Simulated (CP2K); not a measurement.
Crystal: SiTe2.

```
Te Si
1.0
     3.80047    0.00000    0.00000
    -1.90024    3.29130    0.00000
     0.00000    0.00000    7.07909
Te Si
2 1
Direct
  0.66667 0.33333 0.22659
  0.33333 0.66667 0.77341
  0.00000 0.00000 0.00000
```

The cell comes from a database or a generator and needn't be the stable form of this composition.

```yaml
Program: CP2K 2026.2
Task: single point
Functional: PBEsol
Potentials_or_basis: POTENTIAL_UZH Te GTH-PBE-q6, Si GTH-PBE-q4; TZVP-MOLOPT-PBE-GTH basis
Density_cutoff: 6123 eV
k_mesh: 8 × 8 × 4
Occupations: fermi-dirac, width 0.05 eV
Spin: no spin polarisation
```

On this cell: pressure 0.2 GPa; largest force 0.434 eV/Å; band gap on the k mesh none (metal or under the smearing width).

The same run follows on a disturbed copy (atoms moved at random, drawn with an rms of 0.05 Å):

```
Te Si
1.0
     3.80047    0.00000    0.00000
    -1.90024    3.29130    0.00000
     0.00000    0.00000    7.07909
Te Si
2 1
Direct
  0.68567 0.34460 0.22954
  0.31737 0.66014 0.77235
  0.00317 0.00467 0.99955
```

What does the disturbed cell give?

The energy (extrapolated to zero smearing) moves by +0.8 meV/atom; pressure -0.1 GPa; largest force 0.406 eV/Å; band gap on the k mesh none (metal or under the smearing width).

Forces in eV/Å, atoms in the order of the input:
```
Te  -0.167 -0.084  0.245
Te   0.181  0.125 -0.342
Si  -0.014 -0.041  0.097
```

Stress tensor (GPa, compression positive):
```
-0.84 -0.47 -0.96
-0.47 -0.29 -0.57
-0.96 -0.57  0.73
```

Caveats: the potentials were made for another functional, which shifts forces and pressure; the basis of atomic orbitals isn't converged, which shifts pressures, moduli and gaps; this functional lacks dispersion, which binds the layers, so the pressure and a relaxed spacing across them are unreliable (some runs).

Of two timed runs behind this (PBEsol single point; inputs of 3 atoms), the shorter took 13 s of wall time and the longer 20 s, on one thread of Arm Neoverse V2. Launch command: `OMP_NUM_THREADS=1 cp2k.psmp -i site2_scf.inp -o site2_scf.out`. The hosts were shared, so the times are rough.
